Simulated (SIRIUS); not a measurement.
**TiS2 under changes of volume**

One of the cells (19.139 Å³/atom); the others are scaled copies at fixed shape and fractional positions:

```
CELL_PARAMETERS angstrom
3.41200 0.00000 0.00000
-1.70600 2.95488 0.00000
0.00000 0.00000 5.69500
ATOMIC_POSITIONS crystal
Ti 0.00000 0.00000 0.00000
S 0.66667 0.33333 0.75000
S 0.33333 0.66667 0.25000
```

| Item | Value |
| --- | --- |
| Program | SIRIUS 7.12.0 |
| Functional | PBEsol |
| Potentials or basis | PseudoDojo 0.4.1 PBEsol standard (scalar relativistic) |
| Cutoff | 1152 eV |
| Density cutoff | 4606 eV |
| k mesh | 9 × 9 × 5 |
| Occupations | fermi-dirac, width 0.05 eV |
| Spin | no spin polarisation |

| volume (Å³/atom) | energy over the lowest point (meV/atom) | pressure (GPa) | largest force (eV/Å) |
| --- | --- | --- | --- |
| 17.991 | 3.72 | 2.7 | 0.453 |
| 18.374 | 0.00 | 0.4 | 0.192 |
| 18.756 | 1.55 | -1.7 | 0.050 |
| 19.139 | ? | ? | ? |
| 19.522 | 18.45 | -5.3 | 0.485 |
| 19.905 | 32.91 | -6.8 | 0.679 |
| 20.287 | 50.84 | -8.2 | 0.859 |

What does the run at 19.139 Å³/atom give?

Energy over the lowest point 7.86 meV/atom; pressure -3.6 GPa; largest force 0.276 eV/Å.

Worked out: A Birch-Murnaghan fit of order 3 (a polynomial in V^(-2/3)) to the other rows has its minimum at 18.45 Å³/atom with B0 = V·E''(V) = 104 GPa and B' = 4.0 at fixed shape and positions, which overstates the stiffness. It gives 7.85 meV/atom at 19.139 Å³/atom, against the run's 7.86, and -dE/dV = -3.6 GPa, against -3.6.

Energies are extrapolated to zero smearing.

Timing: 7 timed runs behind this (PBEsol single point; inputs of 3 atoms) needed 43 to 61 s of wall time each (median 48 s), on 4 threads of Intel Xeon Platinum 8488C (Sapphire Rapids). The hosts were shared with other jobs.
